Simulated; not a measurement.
Sb: levels along high-symmetry lines

```
Sb
1.0
    -1.87134    1.87134    1.87134
     1.87134   -1.87134    1.87134
     1.87134    1.87134   -1.87134
Sb
1
Direct
  0.00000 0.00000 0.00000
```

Conventional cell: a = 3.743 Å, b = 3.743 Å, c = 3.743 Å, α = 90.00°, β = 90.00°, γ = 90.00°. Sb (atom 1) has 8 Sb at 3.24 Å as nearest neighbours.

Structure from Materials Project entry mp-7761 (possibly hypothetical), not relaxed further.

No spin–orbit coupling, which matters for the heavy atoms here.

Method: DFT, r2SCAN, all-electron LAPW, scalar-relativistic.

Settings: a Γ-centred 12×12×12 k mesh, Fermi–Dirac smearing of 0.08 eV, basis error target 0.25 meV/atom, no spin polarisation.

Points in fractions of the reciprocal vectors of this cell: Γ (0, 0, 0), H (0.5, -0.5, 0.5), N (0, 0, 0.5), P (0.25, 0.25, 0.25). The path joins them by straight lines in the order Γ–H–N–Γ–P–H–P–N; legs that retrace an earlier one aren't tabulated. Energies are in eV from the Fermi level.

Q: List the levels at N between -5 and 3 eV.

A: 1.74.

Q: List the levels at H between -5 and 3 eV.

A: -2.29 (×3).

Q: List the levels at P between -5 and 3 eV.

A: -3.01 (×3).

Q: What is the band gap?

A: none: with an odd electron count and no spin polarisation the bands can't all be full, a metal in this set-up (spin order or a larger cell could open a gap).

Time and hardware: the run behind this took 24 s of wall time on one thread of Arm Neoverse V1, with a peak memory of 0.38 GiB. Command: `dft run input.yaml --threads 1 --pin off --max-ram 2048MiB --backend cpu --events-out ev --progress --plain --runs-dir out`. The host was shared, and the program was a development build.
